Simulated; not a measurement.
A run of the program:

The input input.yaml:

```yaml
crystal:
  lattice:
    - [-1.9008, 1.9008, 3.3893]
    - [1.9008, -1.9008, 3.3893]
    - [1.9008, 1.9008, -3.3893]
  atoms:
    - { symbol: Ba, position: [0.0, 0.0, 0.0] }
    - { symbol: O, position: [0.6093, 0.6093, 0.0] }
    - { symbol: O, position: [0.3907, 0.3907, 0.0] }
hamiltonian:
  xc: pbe
  pseudopotentials: { kind: paw }
kpoints:
  mp_grid: { grid: [10, 10, 10] }
scf:
  occupations: { method: gaussian, width: 0.015 }
output:
  forces: true
  stress: true
  eigenvalues: true
```

Potentials or basis: built-in PAW.

Command:

```bash
$ dft run input.yaml --threads 2 --pin off --max-ram 5632MiB --backend cpu --events-out ev --progress --plain --runs-dir out
```

Hardware: 2 threads of Arm Neoverse V1 (shared host).

Task: How long does it take, and how much memory?

Result: It took 2.7 s on 2 threads of Arm Neoverse V1, on a shared host, peak memory 0.36 GiB. Counts: scf iterations 7, plane waves 959, k points 102, bands 15.
